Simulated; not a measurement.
**CdS with a Cd vacancy: Gradients around a point defect**

Defect: a Cd vacancy, cell charge -2, 31 atoms; a supercell of CdS (wurtzite type, P6_3mc) built from a COD entry, with the ions relaxed around the defect (PBE).

Space group P3m1 (No. 156); a = 8.3000, c = 13.4740 Å, γ = 120.00°.

```
site  Wyckoff  site symmetry       x       y       z
 Cd1       1a            3m.  0.0000  0.0000  0.5009
 Cd2       3d            .m.  0.0168  0.5084  0.9907
 Cd3       3d            .m.  0.0007  0.5004  0.5008
 Cd8       3d            .m.  0.1606  0.8394  0.2429
 Cd9       3d            .m.  0.1657  0.8343  0.7622
Cd14       1c            3m.  0.6667  0.3333  0.2421
Cd15       1c            3m.  0.6667  0.3333  0.7551
 S16       1a            3m.  0.0000  0.0000  0.1761
 S17       1a            3m.  0.0000  0.0000  0.6881
 S18       3d            .m.  0.0025  0.5013  0.1864
 S19       3d            .m.  0.0016  0.5008  0.6890
 S24       3d            .m.  0.1667  0.8333  0.4362
 S25       3d            .m.  0.1554  0.8446  0.9452
 S30       1c            3m.  0.6667  0.3333  0.4356
 S31       1c            3m.  0.6667  0.3333  0.9417
```

One atom of each set is listed.

The vacancy sits at fractional position (0.0000, 0.0000, 0.0000).

Method: Kohn–Sham DFT, PBE, plane waves and PAW, scalar-relativistic, 420 eV cutoff, Γ-centred 3×3×2 k-points, Fermi–Dirac smearing 0.01 eV, cell charge -2.

C_Q = eQV_zz/h, which is 24.18 MHz for Q = 1 b and V_zz = 10²¹ V/m²; η = (V_xx − V_yy)/V_zz.

Moments used: Q(33S) = -69.40 mb. A dash for C_Q marks nuclei without such a moment.

The last gradient column comes from a run on the pure host: its own cell of 4 atoms at the same lattice, PBE, 9×9×5 k-points, ions relaxed with PBE. Small differences can come from the two k-meshes.

(1) What gradients do the nuclei at and around the defect feel?

Results:

(1) The run is not spin-polarised.

```
site  atoms alike  distance (Å)  V_zz (10²¹ V/m²)     η  C_Q (MHz)  V_zz (η) in the pure host
 S25            3          2.35             -5.76  0.26       9.66              -0.067 (0.00)
 S16            1          2.37             -6.64  0.00       11.1              -0.067 (0.00)
 Cd9            3          3.99             -7.34  0.19          –                0.29 (0.00)
 Cd8            3          4.00             -6.04  0.60          –                0.29 (0.00)
 Cd2            3          4.15             -8.38  0.82          –                0.29 (0.00)
 S17            1          4.20              1.29  0.00      -2.17              -0.067 (0.00)
 S30            1          7.58             -0.61  0.00       1.02              -0.067 (0.00)
 Cd3            3          7.90             -0.87  0.77          –                0.29 (0.00)
```

The nearest sites are listed, then the nearest (where missing) and the farthest of each element: 8 of 15 sites, with |V_zz| up to 4.38 on the others.

Against the pure host, among the host's own atoms, the gradient tensor moves most on Cd2 at 4.15 Å, by 8.24 along its most changed direction (V_zz from 0.29 to -8.38, now along another axis); on Cd3, the farthest listed (7.90 Å), it moves by 1.15. On S25, Cd8 and Cd2 the largest value lies along another axis than in the host, so the two V_zz can't be compared directly. On Cd9, S17 and Cd3 the defect's part outweighs the host's, and V_zz turns sign along the same axis.

The defect repeats with the cell of 31 atoms, so it feels its images. Cd2, S30 and Cd3 lie about as near to a second image as to the first, so V_zz and η there (zeros too) aren't those beside a lone defect. A uniform background compensates the cell's charge. Without spin–orbit coupling (the program notes it for Cd) the gradients can shift by some per cent, and by up to a factor of two as the program warns. With a gap of 0.9 eV on this mesh, small gradients can still move by 0.1 × 10²¹ V/m² or more as the k-mesh gets denser.

Cost: of two timed runs behind this (inputs of 4 to 31 atoms), the shorter took 51 s of wall time and the longer 2.2 min, on 1 to 4 threads of Arm Neoverse N1 or Arm Neoverse V1. Launch command of the longer: `dft run input.yaml --threads 4 --pin off --max-ram 8192MiB --backend cpu --events-out ev --progress --plain --runs-dir out`. The machines were shared, and the program was a development build.
